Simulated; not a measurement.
The calculation used an electronic-structure code, DFT PBE, scalar-relativistic, plane waves, PAW.

Structure of TiOF2:

```
CELL_PARAMETERS angstrom
3.94569 0.00000 0.00000
0.00000 3.94569 0.00000
0.00000 0.00000 3.68842
ATOMIC_POSITIONS crystal
Ti 0.00000 0.00000 0.00000
O 0.00000 0.00000 0.50000
F 0.50000 0.00000 0.00000
F 0.00000 0.50000 0.00000
```

Plane waves to 420 eV, a k mesh through Γ of 8×8×8 on the computed 4-atom cell and Gaussian smearing (0.02 eV); no spin polarisation.

Levels along Γ–X–M–Γ–Z–R–A–Z | X–R | M–A, in eV from a zero inside the gap, sorted by energy at each point. Points in fractions of the primitive reciprocal vectors: Γ (0.000 0.000 0.000), X (0.000 0.500 0.000), M (0.500 0.500 0.000), Z (0.000 0.000 0.500), R (0.000 0.500 0.500), A (0.500 0.500 0.500).
```tsv
point	k (1/Å, with 2π)	band 13	band 14	band 15	band 16	band 17	band 18	band 19
Γ	0.000	-3.69	-1.17	-1.09	-1.09	1.09	1.31	1.31
-	0.114	-3.71	-1.18	-1.12	-1.09	1.14	1.31	1.36
-	0.228	-3.76	-1.21	-1.21	-1.09	1.27	1.31	1.49
-	0.341	-3.83	-1.32	-1.24	-1.09	1.32	1.45	1.67
-	0.455	-3.91	-1.42	-1.27	-1.09	1.32	1.65	1.86
-	0.569	-3.97	-1.50	-1.30	-1.09	1.33	1.83	2.04
-	0.682	-4.02	-1.55	-1.31	-1.09	1.33	1.95	2.15
X	0.796	-4.04	-1.57	-1.32	-1.09	1.33	1.99	2.19
-	0.910	-4.05	-1.57	-1.33	-1.12	1.38	2.02	2.19
-	1.024	-3.89	-1.57	-1.37	-1.21	1.51	2.09	2.19
-	1.137	-3.67	-1.58	-1.41	-1.32	1.69	2.20	2.21
-	1.251	-3.49	-1.58	-1.45	-1.43	1.88	2.20	2.34
-	1.365	-3.36	-1.59	-1.52	-1.48	2.05	2.20	2.46
-	1.479	-3.28	-1.59	-1.57	-1.50	2.16	2.20	2.55
M	1.592	-3.25	-1.59	-1.59	-1.51	2.20	2.20	2.58
-	1.753	-3.30	-1.58	-1.57	-1.50	2.16	2.16	2.52
-	1.914	-3.43	-1.53	-1.50	-1.46	2.04	2.05	2.34
-	2.075	-3.60	-1.45	-1.41	-1.40	1.87	1.88	2.07
-	2.236	-3.75	-1.34	-1.32	-1.31	1.67	1.68	1.74
-	2.397	-3.82	-1.25	-1.23	-1.20	1.43	1.49	1.49
-	2.558	-3.72	-1.19	-1.13	-1.12	1.18	1.36	1.36
Γ	2.718	-3.69	-1.17	-1.09	-1.09	1.09	1.31	1.31
-	2.840	-3.70	-1.43	-1.23	-1.23	1.09	1.48	1.48
-	2.962	-3.73	-2.06	-1.55	-1.55	1.10	1.90	1.90
-	3.083	-3.77	-2.83	-1.91	-1.91	1.10	2.41	2.41
-	3.205	-3.82	-3.54	-2.25	-2.25	1.11	2.44	2.91
-	3.327	-3.84	-3.84	-2.51	-2.51	1.12	2.44	3.33
-	3.449	-3.83	-3.83	-2.68	-2.68	1.13	2.44	3.61
Z	3.570	-3.83	-3.83	-2.73	-2.73	1.13	2.44	3.71
-	3.684	-3.87	-3.87	-2.73	-2.62	1.18	2.52	3.71
-	3.798	-3.96	-3.95	-2.73	-2.35	1.30	2.71	3.71
-	3.911	-4.08	-4.05	-2.72	-2.05	1.48	2.94	3.71
-	4.025	-4.13	-4.10	-2.71	-1.79	1.68	3.14	3.71
-	4.139	-4.19	-4.11	-2.70	-1.58	1.85	3.29	3.71
-	4.253	-4.22	-4.11	-2.69	-1.46	1.97	3.37	3.71
R	4.366	-4.24	-4.11	-2.69	-1.41	2.01	3.40	3.71
-	4.480	-4.21	-4.06	-2.58	-1.41	2.04	3.52	3.72
-	4.594	-4.45	-3.83	-2.32	-1.41	2.12	3.73	3.84
-	4.708	-4.71	-3.62	-2.03	-1.41	2.23	3.76	3.88
-	4.821	-4.95	-3.45	-1.77	-1.40	2.36	3.80	3.88
-	4.935	-5.13	-3.34	-1.57	-1.40	2.48	3.84	3.88
-	5.049	-5.14	-3.27	-1.44	-1.40	2.57	3.87	3.88
A	5.163	-5.14	-3.24	-1.40	-1.40	2.60	3.88	3.88
-	5.323	-5.14	-3.29	-1.44	-1.44	2.53	3.87	3.87
-	5.484	-5.11	-3.41	-1.58	-1.55	2.35	3.83	3.85
-	5.645	-4.90	-3.57	-1.81	-1.75	2.08	3.79	3.81
-	5.806	-4.63	-3.72	-2.08	-2.01	1.77	3.61	3.75
-	5.967	-4.30	-3.81	-2.38	-2.31	1.46	3.02	3.72
-	6.128	-3.96	-3.84	-2.63	-2.60	1.22	2.60	3.71
Z	6.289	-3.83	-3.83	-2.73	-2.73	1.13	2.44	3.71
X	6.289	-4.04	-1.57	-1.32	-1.09	1.33	1.99	2.19
-	6.410	-4.05	-1.57	-1.55	-1.22	1.50	1.99	2.27
-	6.532	-4.10	-2.18	-1.54	-1.50	1.91	1.99	2.49
-	6.654	-4.19	-2.93	-1.89	-1.46	2.00	2.42	2.81
-	6.775	-4.25	-3.59	-2.22	-1.43	2.00	2.92	3.19
-	6.897	-4.24	-3.95	-2.47	-1.42	2.01	3.33	3.37
-	7.019	-4.24	-4.08	-2.64	-1.41	2.01	3.39	3.61
R	7.140	-4.24	-4.11	-2.69	-1.41	2.01	3.40	3.71
M	7.140	-3.25	-1.59	-1.59	-1.51	2.20	2.20	2.58
-	7.262	-3.25	-1.75	-1.57	-1.57	2.28	2.28	2.58
-	7.384	-3.25	-2.37	-1.52	-1.52	2.50	2.50	2.58
-	7.505	-3.25	-3.14	-1.46	-1.46	2.59	2.82	2.82
-	7.627	-3.92	-3.25	-1.42	-1.42	2.59	3.19	3.19
-	7.749	-4.56	-3.25	-1.40	-1.40	2.59	3.54	3.54
-	7.870	-4.99	-3.24	-1.40	-1.40	2.60	3.79	3.79
A	7.992	-5.14	-3.24	-1.40	-1.40	2.60	3.88	3.88
```

Cost: 1 run of about 0.5 core-minutes, on Intel Xeon 6975P-C (Granite Rapids) (shared hosts).